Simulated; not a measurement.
# CaGa: computed properties

Method: DFT PBE, scalar-relativistic, plane waves, PAW.

Plane waves to 420 eV, a k mesh through Γ of 10×10×10 on the computed 4-atom cell and Gaussian smearing (0.10 eV); no spin polarisation.

The structure is relaxed at this level of theory with its symmetry kept. Whether it is the stable form of this composition wasn't checked.

```
CELL_PARAMETERS angstrom
2.01463 -5.79598 0.00000
2.01463 5.79598 0.00000
0.00000 0.00000 4.45685
ATOMIC_POSITIONS crystal
Ca 0.35315 0.64685 0.75000
Ca 0.64685 0.35315 0.25000
Ga 0.06869 0.93131 0.75000
Ga 0.93131 0.06869 0.25000
```

```
Space group                                                       : Cmcm (No. 63)
Volume per atom                                                   : 26.02 Å³
Formation energy from the elements' standard states (uncorrected) : -0.473 eV/atom
Kohn–Sham band gap                                                : none (metal)
Density of states at the Fermi level                              : 1.94 states/eV per cell
Löwdin character within 0.5 eV of the Fermi level                 : Ga 4p 68 %, unprojected 22 %
Bulk modulus                                                      : 37 GPa
Its pressure derivative                                           : 3.6
Bader charges (e)                                                 : Ca (2 in the cell) 1.25, Ga (2 in the cell) -1.25
```

Time and hardware: 10 of the runs behind this took 4 s to 5.6 min of wall time each (median 2.2 min), on one thread of Arm Neoverse V2 (where recorded). Of these: PBE fixed-volume relaxation (6 runs), 2 to 4.3 min each; PBE single point, 2.3 min; PBE cell relaxation, 5.6 min. Each time covers all that its run computed. Some hosts were shared, and the program was a development build.
